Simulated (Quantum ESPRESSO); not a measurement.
## B2W: phonons with PBEsol

B2W:

```
W B
1.0
     3.02000    0.00000    0.00000
    -1.51000    2.61540    0.00000
     0.00000    0.00000    3.05000
W B
1 2
Direct
  0.00000 0.00000 0.00000
  0.66667 0.33333 0.50000
  0.33333 0.66667 0.50000
```

| Quantity | Value |
| --- | --- |
| Program | Quantum ESPRESSO 7.5 |
| Task | phonons |
| Functional | PBEsol |
| Potentials or basis | PseudoDojo 0.4.1 SR PBEsol standard |
| Cutoff | 1034 eV |
| Density cutoff | 4136 eV |
| k mesh | 10 × 10 × 9 |
| Occupations | cold, width 0.272 eV |
| Spin | no spin polarisation |
| Mixing beta | 0.5 |
| Most SCF iterations | 120 |
| SCF threshold | 6e-10 Ry |

The relaxed volume is 8.69 Å³/atom. The relaxed cell is a = 3.015 Å, b = 3.015 Å, c = 3.310 Å, α = 90.00°, β = 90.00°, γ = 120.00°, the space group after relaxing (to 0.05 Å) is P6/mmm (No. 191) and the pressure after relaxing is 0.1 GPa. The band gap on the k mesh is none (metal or under the smearing width) and the highest phonon frequency at Γ is 902 cm⁻¹.

Stress tensor (GPa, compression positive):
```
0.02 0.00 0.00
0.00 0.02 0.00
0.00 0.00 0.15
```

Step by step:
| step | energy change (eV) | largest force (eV/Å) | pressure (GPa) | volume (Å³) |
| --- | --- | --- | --- | --- |
| 1 | 0.0000 | 0.0000 | 30.47 | 24.09 |
| 2 | -0.0467 | 0.0000 | -22.36 | 28.02 |
| 3 | -0.2039 | 0.0000 | -3.44 | 26.27 |
| 4 | -0.2158 | 0.0000 | 1.15 | 25.93 |
| 5 | -0.2247 | 0.0000 | 2.77 | 25.84 |
| 6 | -0.2273 | 0.0000 | 1.37 | 25.96 |
| 7 | -0.2279 | 0.0000 | 0.01 | 26.06 |
| 8 | -0.2279 | 0.0000 | 0.00 | 26.06 |

Final structure:
```xyz
3
Lattice="3.0152 0.0000 0.0000 -1.5076 2.6113 0.0000 0.0000 0.0000 3.3096" Properties=species:S:1:pos:R:3 pbc="T T T"
W     0.0000    0.0000    0.0000
B     1.5076    0.8704    1.6548
B     0.0000    1.7408    1.6548
```

Levels at points of the mesh, in eV from the Fermi level:
```csv
k point,band 7,band 8,band 9,band 10,band 11,band 12,band 13,band 14
"(0.00, 0.00, 0.00)",-5.05,-5.05,-4.32,0.44,0.44,2.48,2.48,4.12
"(0.00, -0.50, 0.00)",-6.46,-5.60,-4.88,-0.61,1.19,2.09,2.78,5.15
```

Phonon frequencies in cm⁻¹ (negative: imaginary):
```
              q point                       frequencies
(0.000, 0.000, 0.000)  -4 -4 -4 264 264 451 507 902 902
```

Optical modes at Γ, degenerate ones joined:
| cm⁻¹ | components | symmetry | active in |
| --- | --- | --- | --- |
| 263 | 2 | E1u | IR |
| 451 | 1 | A2u | IR |
| 507 | 1 | B1g | silent |
| 902 | 2 | E2g | Raman |

Run time: 12 min on 1 thread of Arm Neoverse V1, on a shared host, peak memory 0.08 GiB.

Caveat: the mesh is thin for the phonons of a metal. Spin-orbit coupling is left out, which matters for the levels of W.
